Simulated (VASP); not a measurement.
# HfS2 in VASP: further runs

The runs below take HfS2 through single point, with PBE.

All numbers are computed with VASP 6.6.1; they aren't measurements. Logs are shortened: lines on timing, memory, paths and dates and some standing lists are left out, and cuts for length are marked.

## (1) The structure

The cell holds a slab with vacuum, 3 atoms: a = 3.640 Å, b = 3.640 Å, c = 14.859 Å, α = 90.00°, β = 90.00°, γ = 120.00°.

## (2) Single point, PBE

Input file INCAR:

```
  ALGO = Normal
  DIPOL = 0.5 0.5 0.500
  EDIFF = 1E-7
  ENCUT = 520
  GGA = PE
  IDIPOL = 3
  ISIF = 2
  ISMEAR = 0
  LASPH = T
  LCHARG = F
  LDIPOL = T
  LREAL = F
  LVACPOTAV = T
  LVHAR = T
  LWAVE = F
  NBANDS = 22
  NELM = 120
  PREC = Accurate
  SIGMA = 0.05
```

Input file KPOINTS:

```
k-points
0
Gamma
  3 3 1
```

Input file POSCAR:

```
HfS2
1.0
    3.6396641800      0.0000000000      0.0000000000
   -1.8198320900      3.1520416400      0.0000000000
    0.0000000000      0.0000000000     14.8588062136
S Hf
2 1
Direct
    0.6666666667      0.3333333333      0.4038009456
    0.3333333333      0.6666666667      0.5961990544
    0.0000000000      0.0000000000      0.5000000000
```

Potentials or basis: VASP PAW PBE potentials, release 64 (S, Hf_pv).

On the command line:

```sh
> cat potpaw_PBE.64/S/POTCAR potpaw_PBE.64/Hf_pv/POTCAR > POTCAR
> mpirun -np 1 vasp_std > vasp.out
```

OUTCAR:

```text
EDIFF = 1E-7
   ENCUT = 520
   GGA = PE
   ISIF = 2
   ISMEAR = 0
   LASPH = T
   LREAL = F
   NELM = 120
   PREC = Accurate

 Found      3 irreducible k-points:

 Following reciprocal coordinates:
            Coordinates               Weight
  0.000000  0.000000  0.000000      1.000000
  0.333333  0.000000  0.000000      6.000000
  0.333333  0.333333  0.000000      2.000000
   k-points           NKPTS =      3   k-points in BZ     NKDIM =      3   number of bands    NBANDS=     22
   number of dos      NEDOS =    301   number of ions     NIONS =      3
   total plane-waves  NPLWV =  87808
   dimension x,y,z NGX =    28 NGY =   28 NGZ =  112
   dimension x,y,z NGXF=    56 NGYF=   56 NGZF=  224
   ions per type =               2   1
   NGX,Y,Z   is equivalent  to a cutoff of  12.79, 12.79, 12.53 a.u.
   NGXF,Y,Z  is equivalent  to a cutoff of  25.58, 25.58, 25.06 a.u.
 SYSTEM =  unknown system
   PREC   = accura    normal or accurate (medium, high low for compatibility)
   ISTART =      0    job   : 0-new  1-cont  2-samecut
   ICHARG =      2    charge: 1-file 2-atom 10-const
   ISPIN  =      1    spin polarized calculation?
   LNONCOLLINEAR =      F non collinear calculations
   LSORBIT =      F    spin-orbit coupling
   LASPH  =      T    aspherical Exc in radial PAW
   ENCUT  =  520.0 eV  38.22 Ry    6.18 a.u.   6.77  6.77 27.63*2*pi/ulx,y,z
   NELM   =    120;   NELMIN=  2; NELMDL= -5     # of ELM steps
   EDIFF  = 0.1E-06   stopping-criterion for ELM
   LREAL  =      F    real-space projection
   EDIFFG = 0.1E-05   stopping-criterion for IOM
   NSW    =      0    number of steps for IOM
   IBRION =     -1    ionic relax: 0-MD 1-quasi-New 2-CG
   NFREE  =      0    steps in history (QN), initial steepest desc. (CG)
   ISIF   =      2    stress and relaxation
   ISYM   =      2    0-nonsym 1-usesym 2-fastsym
   POTIM  = 0.5000    time-step for ionic-motion
   TEBEG  =    0.0;   TEEND  =   0.0 temperature during run
   PSTRESS=    0.0 pullay stress
   NELECT =      22.0000    total number of electrons
   NUPDOWN=      -1.0000    fix difference up-down
   EMIN   =  10.00;   EMAX   =-10.00  energy-range for DOS
   EFERMI =   0.00;   METHOD = LEGACY
   ISMEAR =     0;   SIGMA  =   0.05  broadening in eV -4-tet -1-fermi 0-gaus
   EFERMI_NEDOS =   21; number of points for ismear=-14 and -15
   IALGO  =     38    algorithm
   IMIX   =      4    mixing-type and parameters
     AMIX     =   0.40;   BMIX     =  1.00
     AMIX_MAG =   1.60;   BMIX_MAG =  1.00
  volume/ion in A,a.u.               =      56.82       383.45
  Fermi-wavevector in a.u.,A,eV,Ry     =   0.827313  1.563395  9.312470  0.684447
  Thomas-Fermi vector in A             =   1.939496
   LORBIT       =      0    0 simple, 1 ext, 2 COOP (PROOUT), +10 PAW based schemes
   GGA     = PE    functional components
   LHFCALC =     F    Hartree Fock is set to
   AEXX    =    0.0000 exact exchange contribution
   IVDW    =     0    specifies the selected vdW correction
   LEPSILON=     F    determine dielectric tensor
   LRPA    =     F    only Hartree local field effects (RPA)
 non-spin polarized calculation
 Gauss-broadening in eV      SIGMA  =   0.05
  energy-cutoff  :      520.00
  volume of cell :      170.47
 maximum number of plane-waves:      4605
 NGX is ok and might be reduce to    28
   NGX = 13   NGY = 13   NGZ = 55

 number of electron      21.9999999 magnetization

 dipolmoment           0.000000      0.000000     -0.000000 electrons x Angstroem

 Free energy of the ion-electron system (eV)
  ---------------------------------------------------
  ext. energy  EPLUGINS =         0.00000000
  ---------------------------------------------------
  free energy    TOTEN  =       -22.72529995 eV

  energy without entropy =      -22.72529995  energy(sigma->0) =      -22.72529995

 E-fermi :  -2.2576     XC(G=0):  -4.4038

 val. band max:       -2.5998317775   @ k =   0.0000   0.0000   0.0000
 cond. band min:      -1.1514685535   @ k =   0.3333   0.0000   0.0000
 fundamental gap:      1.4483632240
 Fermi energy:        -2.2575607390

 k-point     1 :       0.0000    0.0000    0.0000
  band No.  band energies     occupation
      1     -33.3679      2.00000
      2     -33.2099      2.00000
      3     -33.2099      2.00000
      4     -15.4172      2.00000
      5     -13.9768      2.00000
      6      -6.6460      2.00000
      7      -5.2761      2.00000
      8      -5.2761      2.00000
      9      -3.4435      2.00000
     10      -2.5998      2.00000
     11      -2.5998      2.00000
     12      -0.5838      0.00000
     13      -0.5838      0.00000
     14       0.1998      0.00000
     15       2.7079      0.00000
     16       3.1961      0.00000
     17       3.1961      0.00000
     18       3.4453      0.00000
     19       3.7267      0.00000
     20       4.1158      0.00000
     21       6.0957      0.00000
     22       6.9822      0.00000

 k-point     2 :       0.3333    0.0000    0.0000
  band No.  band energies     occupation
      1     -33.3524      2.00000
      2     -33.3389      2.00000
      3     -33.2419      2.00000
      4     -14.4672      2.00000
      5     -13.9986      2.00000
      6      -6.6130      2.00000
      7      -5.8003      2.00000
      8      -5.0893      2.00000
      9      -4.9799      2.00000
     10      -3.6528      2.00000
     11      -3.4256      2.00000
     12      -1.1515      0.00000
     13       1.0948      0.00000
     14       1.3490      0.00000
     15       3.1193      0.00000
     16       3.3709      0.00000
     17       4.0522      0.00000
     18       4.9376      0.00000
     19       5.0683      0.00000
     20       5.7328      0.00000
     21       6.5495      0.00000
     22       7.6654      0.00000

 k-point     3 :       0.3333    0.3333    0.0000
  band No.  band energies     occupation
      1     -33.3390      2.00000
      2     -33.3390      2.00000
      3     -33.3272      2.00000
      4     -13.9485      2.00000
      5     -13.9485      2.00000
      6      -6.3405      2.00000
      7      -6.0216      2.00000
      8      -6.0216      2.00000
      9      -4.4338      2.00000
     10      -4.4338      2.00000
     11      -4.3337      2.00000
     12       0.0995      0.00000
     13       1.0381      0.00000
     14       1.0381      0.00000
     15       3.3314      0.00000
     16       3.3314      0.00000
     17       5.4270      0.00000
     18       6.5201      0.00000
     19       6.6447      0.00000
     20       6.6447      0.00000
     21       7.6505      0.00000
     22       7.9222      0.00000

------------------------ aborting loop because EDIFF is reached ----------------------------------------

  FORCE on cell =-STRESS in cart. coord.  units (eV):
  Direction    XX          YY          ZZ          XY          YZ          ZX
  --------------------------------------------------------------------------------------
  -------------------------------------------------------------------------------------
  Total        1.1132738      1.1132738      0.1885235     -0.0000000     -0.0000000     -0.0000000
  in kB       10.4634614     10.4634614      1.7718983     -0.0000000     -0.0000000     -0.0000000
  external PRESSURE =       7.5662737 kB  Pullay stress =       0.0000000 kB

 VOLUME and BASIS-vectors are now :
 -----------------------------------------------------------------------------
  energy-cutoff  :      520.00
  volume of cell :      170.47
      direct lattice vectors                 reciprocal lattice vectors
     3.639664180  0.000000000  0.000000000     0.274750623  0.158627346  0.000000000
    -1.819832090  3.152041640  0.000000000     0.000000000  0.317254692  0.000000000
     0.000000000  0.000000000 14.858806214     0.000000000  0.000000000  0.067300158

 POSITION                                       TOTAL-FORCE (eV/Angst)
 -----------------------------------------------------------------------------------
      1.81983      1.05068      6.00000         0.000000      0.000000     -0.072548
     -0.00000      2.10136      8.85881         0.000000     -0.000000      0.072548
      0.00000      0.00000      7.42940        -0.000000      0.000000      0.000000
 -----------------------------------------------------------------------------------
    total drift:                               -0.000000     -0.000000      0.000000

  FREE ENERGIE OF THE ION-ELECTRON SYSTEM (eV)
  ---------------------------------------------------
  free  energy   TOTEN  =       -22.7252999525 eV

  energy  without entropy=      -22.7252999525  energy(sigma->0) =      -22.72529995

 vacuum level on the upper side and lower side of the slab         3.744         3.744
```

stdout:

```text
POSCAR found type information on POSCAR S Hf
 POSCAR found :  2 types and       3 ions
 scaLAPACK will be used
 LDA part: xc-table for (Slater+PW92), standard interpolation
 POSCAR, INCAR and KPOINTS ok, starting setup
 FFT: planning ... GRIDC
 FFT: planning ... GRID_SOFT
 FFT: planning ... GRID
 WAVECAR not read
 entering main loop
 -----------------------------------------------------------------------------
|                                                                             |
|           W    W    AA    RRRRR   N    N  II  N    N   GGGG   !!!           |
|           W    W   A  A   R    R  NN   N  II  NN   N  G    G  !!!           |
|           W    W  A    A  R    R  N N  N  II  N N  N  G       !!!           |
|           W WW W  AAAAAA  RRRRR   N  N N  II  N  N N  G  GGG   !            |
|           WW  WW  A    A  R   R   N   NN  II  N   NN  G    G                |
|           W    W  A    A  R    R  N    N  II  N    N   GGGG   !!!           |
|                                                                             |
|     Did not find any points to average over, which means that no vacuum     |
|     field-free region was found. Please increase the size of  your cell     |
|     in the dimension of the dipole correction to obtain accurate            |
|     workfunction values.                                                    |
|                                                                             |
 -----------------------------------------------------------------------------
```

It took 12 s on 1 thread of Intel Xeon 6975P-C (Granite Rapids), shared host; peak memory 0.26 GiB.

These settings aren't checked as converged: the numbers below hold their error.

What came out:

| Item | Value |
| --- | --- |
| Free energy | -22.7253 eV |
| Largest force | 0.073 eV/Å |
| Band gap on the k mesh | 1.45 eV, indirect (least direct gap 2.02 eV) |
| Ionisation potential of the upper face | 6.34 eV |

Caveat: the k mesh is coarse (spacing up to 0.66 Å⁻¹), so the values aren't converged; spin-orbit coupling is left out, which moves the levels of the heavy elements.

## (3) Single point, PBE

This run uses another cell than the first one, of 26.23 Å³/atom, 0.462 times its volume.

INCAR, as its differences from that of step 2:

```diff
@@ -3,3 +3,3 @@
   EDIFF = 1E-7
-  ENCUT = 520
+  ENCUT = 460
   GGA = PE
```

Input file KPOINTS:

```
k-points
0
Gamma
  7 7 1
```

Input file POSCAR:

```
HfS2
1.0
    3.6396641800      0.0000000000      0.0000000000
   -1.8198320900      3.1520416400      0.0000000000
    0.0000000000      0.0000000000      6.8588062136
S Hf
2 1
Direct
    0.6666666667      0.3333333333      0.2915959334
    0.3333333333      0.6666666667      0.7084040666
    0.0000000000      0.0000000000      0.5000000000
```

Potentials or basis: VASP PAW PBE potentials, release 64 (S, Hf_pv).

On the command line:

```sh
> cat potpaw_PBE.64/S/POTCAR potpaw_PBE.64/Hf_pv/POTCAR > POTCAR
> mpirun -np 1 vasp_std > vasp.out
```

Wall time 6.7 s (1 thread of Intel Xeon 6975P-C (Granite Rapids), shared host); peak memory 0.18 GiB.

These settings aren't checked as converged: the numbers below hold their error.

Results:

- Free energy: -22.9355 eV
- Largest force: 0.188 eV/Å
- Band gap on the k mesh: 1.41 eV, indirect (least direct gap 2.08 eV)

Caveat: spin-orbit coupling is left out, which moves the levels of the heavy elements.

## (4) Single point, PBE

INCAR, as its differences from that of step 3:

```diff
@@ -3,3 +3,3 @@
   EDIFF = 1E-7
-  ENCUT = 460
+  ENCUT = 280
   GGA = PE
```

KPOINTS is that of step 3.

Input file POSCAR:

```
HfS2
1.0
    3.6396641800      0.0000000000      0.0000000000
   -1.8198320900      3.1520416400      0.0000000000
    0.0000000000      0.0000000000     14.8588062136
S Hf
2 1
Direct
    0.6666666667      0.3333333333      0.4038009456
    0.3333333333      0.6666666667      0.5961990544
    0.0000000000      0.0000000000      0.5000000000
```

On the command line:

```sh
> cat potpaw_PBE.64/S/POTCAR potpaw_PBE.64/Hf_pv/POTCAR > POTCAR
> mpirun -np 1 vasp_std > vasp.out
```

Wall time 9.2 s (1 thread of Intel Xeon 6975P-C (Granite Rapids), shared host); peak memory 0.17 GiB.

These settings aren't checked as converged: the numbers below hold their error.

What came out:

* Free energy: -22.8961 eV
* Largest force: 0.205 eV/Å
* Band gap on the k mesh: 1.38 eV, indirect (least direct gap 2.09 eV)
* Ionisation potential of the upper face: 6.40 eV

Caveat: the cutoff is under 1.25 times the usual one of these potentials, so pressure, stress and relaxed cells hold a basis-set (Pulay) error; spin-orbit coupling is left out, which moves the levels of the heavy elements.
